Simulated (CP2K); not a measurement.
Runs of CP2K 2026.2 on TlI. Symmetry: Pm-3m, No. 221, cubic system. Conventional cell: a = 4.198 Å, b = 4.198 Å, c = 4.198 Å, α = 90.00°, β = 90.00°, γ = 90.00°. Around Tl (site symmetry m-3m) lie 8 I at 3.64 Å. I (site symmetry m-3m) has 8 Tl at 3.64 Å as nearest neighbours. 

```tsv
level	potentials or basis	smearing	EPS_DEFAULT	points a segment of the path (NPOINTS)	bands added on the path	CUTOFF of the grids	gap on the mesh (eV)	pressure (GPa)
r2SCAN	POTENTIAL_UZH Tl GTH-SCAN-q13, I GTH-SCAN-q7; TZVP-MOLOPT-SCAN-GTH basis	fermi-dirac 0.1 eV	1.0E-9	6	4	675 Ry	1.93	(b)
TB-mBJ	POTENTIAL_UZH Tl GTH-PBE-q13, I GTH-PBE-q7; TZVP-MOLOPT-PBE-GTH basis	fermi-dirac 0.05 eV	1.0E-9	8	2	675 Ry	1.64	-
PBEsol	POTENTIAL_UZH Tl GTH-PBE-q13, I GTH-PBE-q7; TZVP-MOLOPT-PBE-GTH basis	fermi-dirac 0.05 eV	1.0E-10	10	4	450 Ry	1.43	-0.6
LDA	GTH_POTENTIALS Tl GTH-PADE-q13, I GTH-PADE-q7; TZVP-MOLOPT-PBE-GTH basis	fermi-dirac 0.05 eV	1.0E-10	8	6	450 Ry	(a)	-1.9
```

Alike in all rows: task band structure; no spin polarisation; cell as given; k mesh 6 × 6 × 6.

**Question.** Fill in the values left out.

**Answer.** (a) 1.46; (b) 0.7.

Caveats: spin-orbit coupling is left out, which as a rule narrows the gap of such compounds by several tenths of an eV; the basis of atomic orbitals isn't converged, which shifts pressures, moduli and gaps; the potentials were made for another functional, which shifts forces and pressure (some runs); this is a model potential without an energy functional, so only levels have meaning (some runs).

A k mesh can miss the band edges, and the runs leave out spin-orbit coupling on I, Tl.

Wall time of the runs with 2 atoms in the input: LDA band structure, 23 s; PBEsol band structure, 24 s; r2SCAN band structure, 45 s; TB-mBJ band structure, 67 s. They ran on one thread of Arm Neoverse V1. Launch command: `OMP_NUM_THREADS=1 cp2k.psmp -i tli_bands.inp -o tli_bands.out`. The times give a sense of scale, and aren't a controlled comparison. The hosts were shared with other jobs, which can slow a run.
